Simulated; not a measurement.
Working through a frozen displacement of one atom of CdI₂, space group P-3m1

With the program's Python interface.

Run as a notebook:

In [1]:
```python
import dft as az
import numpy as np
```

In [2]:
```python
params = {
    "xc": "pbe",
    "kmesh": (6, 6, 4),
    "smearing": "fermi_dirac",
}
```

In [3]:
```python
cdi2 = (
    az.Lattice.of((4.244, 0.0, 0.0), (-2.122, 3.67541181, 0.0), (0.0, 0.0, 6.859))
    .atom("Cd", (0.0, 0.0, 0.0))
    .atom("I", (1 / 3, 2 / 3, 0.2492))
    .atom("I", (2 / 3, 1 / 3, 0.7508))
)
```

In [4]:
```python
inverse = np.linalg.inv(np.array(cdi2.lattice.vectors))
home = np.array(cdi2.sites[1].position)
values = np.linspace(-0.1, 0.1, 5)
energies, pulls = [], []
for shift in values:
    moved = cdi2.move(1, to=home + shift * inverse[2])
    model = moved.calculation()
    model = model.functional(params["xc"])
    model = model.kpoints(mesh=params["kmesh"])
    model = model.occupations(params["smearing"], width=20 * az.meV)
    model = model.forces()
    report = model.run().report
    energies.append(report["free_energy_ev"])
    pulls.append(report["forces_ev_ang"][1][2])
```
```text
DeckWarning: basis.ecutwfc = 420 eV, auto-derived from the records' recommended cutoffs: set by Cd (normal level)
```

In [5]:
```python
# the force is minus the slope of the free energy
print("shift (A)   dE (eV)   force along z (eV/A)")
for shift, e, f in zip(values, energies, pulls):
    print(f"{shift:8.3f} {e - energies[2]:10.5f} {f:12.4f}")
print(f"stiffness from energies {2 * np.polyfit(values, energies, 2)[0]:.3f}, from forces {-np.polyfit(values, pulls, 1)[0]:.3f} eV/A^2")
```
```text
shift (A)   dE (eV)   force along z (eV/A)
  -0.100    0.03334       0.5508
  -0.050    0.01131       0.3318
   0.000    0.00000       0.1220
   0.050   -0.00106      -0.0781
   0.100    0.00762      -0.2677
stiffness from energies 4.096, from forces 4.094 eV/A^2
```

The curvature of the energy gives 4.096 eV/Å² and the slope of the force 4.094 eV/Å², a positive curvature.

Notes:
- The starting cell is as deposited in a crystallographic database; the results hold for this polymorph, which needn't be the stable one.
- Warnings are shown shortened and without file and line.
- All periodic images of the atom move with it, so the curvature is one diagonal element of the zone-centre force constants and no normal mode; a positive value doesn't exclude soft modes in which several atoms move.
- It ran for 19 s on 1 thread of Intel(R) Xeon(R) Processor @ 2.30GHz, with other jobs on the host, peak memory 0.58 GiB.
